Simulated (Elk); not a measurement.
# BaF2 (Frankdicksonite) under changes of volume

One of the cells (19.862 Å³/atom); the others are scaled copies at fixed shape and fractional positions:

```
Ba F
1.0
     4.38413    0.00000    0.00000
     2.19207    3.79677    0.00000
     2.19207    1.26559    3.57963
Ba F
1 2
Direct
  0.00000 0.00000 0.00000
  0.75000 0.75000 0.75000
  0.25000 0.25000 0.25000
```

```yaml
Program: Elk 11.2.3 (patched build)
Functional: EV93
Potentials_or_basis: APW+lo
rgkmax: 8
k_mesh: 6 × 6 × 6
Occupations: fermi-dirac, width 0.027211 eV
Spin: no spin polarisation
```

| volume (Å³/atom) | energy over the lowest point (meV/atom) | gap on the mesh (eV) |
| --- | --- | --- |
| 18.670 | 185.22 | 7.81 |
| 19.067 | 143.83 | 7.70 |
| 19.464 | 107.77 | 7.58 |
| 19.862 | 75.40 | 7.47 |
| 20.259 | ? | ? |
| 20.656 | 21.69 | 7.25 |
| 21.053 | 0.00 | 7.14 |

Task: What does the run at 20.259 Å³/atom give?

Result: Energy over the lowest point 46.52 meV/atom; gap on the mesh 7.36 eV.

Worked out: A Birch-Murnaghan fit of order 3 (a polynomial in V^(-2/3)) to the other rows has no minimum within the range. It gives 46.86 meV/atom at 20.259 Å³/atom, against the run's 46.52. A straight line through the other rows of the gap, of slope -5.59 eV per unit of ln V, gives 7.36 eV, against the run's 7.36.

Energies are extrapolated to zero smearing.

Caveats: spin-orbit coupling is left out, which moves the levels of the heavy elements.

A mesh can miss the band edges.

Timing: 7 timed runs behind this (EV93 equation of state; inputs of 3 atoms) took 18 to 19 s of wall time each (median 18 s), on 4 threads of Arm Neoverse N1. The hosts were shared with other jobs, which can slow a run.
